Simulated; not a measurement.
# La2NiO4: Mg on a Ni site

Computed with a plane-wave PAW code (scalar-relativistic, PAW set soft_2): PBEsol+U (Ni 7 eV), collinear spin, 420 eV cutoff, k-mesh 5×5×5.

The relaxed host crystal (Kohn–Sham gap 0.37 eV on this mesh):

```yaml
crystal:
  lattice:
    - [-1.94171, 1.94171, 6.19158]
    - [1.94171, -1.94171, 6.19158]
    - [1.94171, 1.94171, -6.19158]
  atoms:
    - { symbol: La, position: [0.36374, 0.36374, 0.00000] }
    - { symbol: La, position: [0.63626, 0.63626, 0.00000] }
    - { symbol: Ni, position: [0.00000, 0.00000, 0.00000] }
    - { symbol: O, position: [0.50000, 0.00000, 0.50000] }
    - { symbol: O, position: [0.00000, 0.50000, 0.50000] }
    - { symbol: O, position: [0.17827, 0.17827, 0.00000] }
    - { symbol: O, position: [0.82173, 0.82173, 0.00000] }
```

Supercell of 21 atoms, rows of the matrix [[-1,-1,-2],[0,0,-1],[1,-2,-1]] times the cell vectors; Mg on a Ni site at (0.000, 0.000, 0.000) in fractions of the cell above. Atoms are relaxed at the host's cell. The cell loses 1 of its 3 Ni, so this is a heavily doped crystal.

Distances from the Mg atom (Å), by shell of the perfect crystal:

| shell | perfect crystal | relaxed, charge 0 |
| --- | --- | --- |
| 4 O | 1.94 | 1.93 |
| 2 O | 2.21 | 2.20 |

```
charge  moment of the cell (μB)  moment on Mg (μB)  gap of the cell on the mesh (eV)
     0                     4.00               0.01                              0.98
```

No formation energy is given, since the elements' reference energies were found without the U used here.

Relaxed cell at charge 0:

```
La2NiO4 Mg_Ni charge 0
1.0
    -3.8834   -3.8834    0.0000
    -1.9417   -1.9417    6.1916
    -7.7668    3.8834    0.0000
La Mg Ni O
6 1 2 12
Direct
  0.3037 0.7260 0.6667
  0.9705 0.7277 0.3314
  0.6352 0.7277 0.0020
  0.0296 0.2740 0.6667
  0.6982 0.2723 0.3314
  0.3629 0.2723 0.0020
  0.6667 0.0000 0.6667
  0.3322 0.0000 0.3356
  0.0011 0.0000 0.9977
  0.3359 0.0000 0.8322
  0.9975 0.0000 0.5011
  0.6667 0.0000 0.1667
  0.5014 0.0000 0.5011
  0.1667 0.0000 0.1667
  0.8319 0.0000 0.8322
  0.4888 0.3557 0.6667
  0.1554 0.3566 0.3326
  0.8214 0.3566 0.0007
  0.8445 0.6443 0.6667
  0.5120 0.6434 0.3326
  0.1779 0.6434 0.0007
```

Caveats: open f or d shells may hold a state above the lowest; small supercell, so energies and levels can be off by tenths of an eV; the atoms kept the symmetry of the start, so a distorted state could lie lower.

Wall-clock times, where recorded: PBEsol+U single point (21 atoms), 36 s; PBEsol+U relaxation (21 atoms), 2 min; PBEsol+U cell relaxation (7 atoms), 2 min. They ran on 8 threads of Intel Xeon Platinum 8488C (Sapphire Rapids). Launch command: `dft run input.yaml --threads 8 --pin off --max-ram 14336MiB --backend cpu --events-out ev --progress --plain --runs-dir out`. Each time covers all that its run computed. The machines were shared, and the program was a development build.
